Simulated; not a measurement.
## HfH2: what symmetry allows forces and stress to be

```yaml
crystal:
  lattice:
    - [-1.69758, 1.86536, 2.22789]
    - [1.74001, -1.83767, 2.23965]
    - [1.67107, 1.81116, -2.20581]
  atoms:
    - { symbol: Hf, position: [0.00000, 0.00000, 0.00000] }
    - { symbol: H, position: [0.80864, 0.25509, 0.50528] }
    - { symbol: H, position: [0.19136, 0.74491, 0.49472] }
```

Method: DFT PBEsol, scalar-relativistic, plane waves, PAW.

Cutoff 420 eV; k points 12×14×14 on the computed 3-atom cell (Γ-centred); Gaussian smearing, width 0.10 eV; no spin polarisation.

This distorted cell has space group P-1, with 2 operations.

Question: Without a calculation: in which directions can each atom feel a force?

Answer: A force must be left unchanged by every operation that keeps its atom in place, so it lies in the space that those operations leave fixed. Atoms that the group maps onto each other feel forces of one size.
```
atom site symmetry operations at the site equivalent to atom allowed force (Cartesian)
 Hf1             -1                       2                   1                       none
  H2              1                       1                   2              any direction
  H3              1                       1                   2              any direction
```

That leaves 3 independent force components of 9. A relaxation in this cell that keeps the symmetry moves the atoms in these directions alone.

Question: And the stress tensor?

Answer: It must be invariant under the point group, which leaves 6 independent components.

Question: Do the computed values obey this?

Answer: Yes. Forces (eV/Å):
```
Hf1  0.000  0.000  0.000
H2   0.906 -0.096 -0.950
H3  -0.906  0.096  0.950
```

Stress (GPa, compression positive, xx yy zz yz xz xy): 0.59 -16.66 -7.72 -0.36 -8.51 0.66. The program imposes the same operations on density, forces and stress, so this confirms the analysis and is no independent test of the calculation.

Spin–orbit coupling is left out, which can shift energies with elements as heavy as these.

Run time: the PBEsol single point behind this (3 atoms in its input) needed 16 s (wall time) on one thread (processor not recorded). The program was a development build.
